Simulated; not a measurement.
# CrSBr: a prediction, then the measurements

The calculation used DFT PBEsol, scalar-relativistic, plane waves, PAW.

Settings: cutoff 420 eV, Γ-centred mesh 10×8×4 on the computed 6-atom cell, Gaussian smearing of 0.01 eV; collinear spin from starting moments 2.91 2.91 0 0 0 0 μB.

Relaxed structure, symmetry kept:

```xyz
6
Lattice="3.4868 0.0000 0.0000 0.0000 4.6613 0.0000 0.0000 0.0000 8.3720" Properties=species:S:1:pos:R:3 pbc="T T T"
Cr    1.7434    0.0000    7.3541
Cr    0.0000    2.3307    1.0179
S     1.7434    2.3307    7.8074
S     0.0000    0.0000    0.5646
Br    0.0000    0.0000    5.5801
Br    1.7434    2.3307    2.7920
```

```
Space group                                                                                                                                 : Pmmn (No. 59)
Volume per atom                                                                                                                             : 22.68 Å³
Formation energy from the elements' standard states (Br, Hg as crystals; uncorrected)                                                       : -0.737 eV/atom
Kohn–Sham band gap                                                                                                                          : 0.30 eV, direct at Z
Löwdin character of the top 1 eV of the valence band                                                                                        : Cr 3d 66 %, Br 4p 19 %, S 3p 12 %
Löwdin character of the lowest 1 eV of the conduction band                                                                                  : Cr 3d 75 %, S 3p 11 % (semilocal functionals without a Hubbard U place empty 3d levels too low)
Electron masses at the edge by Cartesian direction of the standard setting (m_e; degenerate bands sorted by energy; no spin-orbit coupling) : x: 2.7; y: 0.15; z: 4.0
Hole masses at the edge by Cartesian direction of the standard setting (m_e; degenerate bands sorted by energy; no spin-orbit coupling)     : x: 2.3; y: 0.17; z: 1.8
Bader charges (e)                                                                                                                           : Cr (2 in the cell) 1.26, S (2 in the cell) -0.80, Br (2 in the cell) -0.47
Total moment                                                                                                                                : 6.00 μB per cell
Site moments (μB; atoms counted from 1 over the whole cell)                                                                                 : Cr (atom 1) 2.65, Cr (atom 2) 2.65, S (atom 3) -0.08, S (atom 4) -0.08
```

Each cell of CrSBr holds layers, and where no dispersion correction was added their binding is poorly described.

Only this magnetic start was tried.

**The experiment to reproduce.**

“Large Exciton Binding Energy in the Bulk van der Waals Magnet CrSBr”, 2024, arxiv:2403.13897 quotes, for a bulk crystal of CrSBr: band gap 1.5 ± 0.2 eV.

Against the measured band gap of CrSBr, 1.5 eV (quoted in the paper above), the calculated 0.30 eV is off by -1.20 eV. So large a miss may mean another phase, state or a wrong row. 2 values of this kind are on record (1.2 to 1.5 eV); this one was drawn at random, those with a stated uncertainty first. Kohn–Sham gaps of semilocal functionals fall short of measured ones as a rule; spin-orbit coupling, left out here, would usually lower the calculated gap of a compound with heavy elements. The calculated magnetic order may not be the real one, and cell, gap and energy hang on it, so these differences aren't the functional's alone. Lattice constants aren't compared, since papers order the axes of such cells in different ways.

Cost: 8 runs of about 28 core-minutes in all, on Arm Neoverse V2 (shared hosts).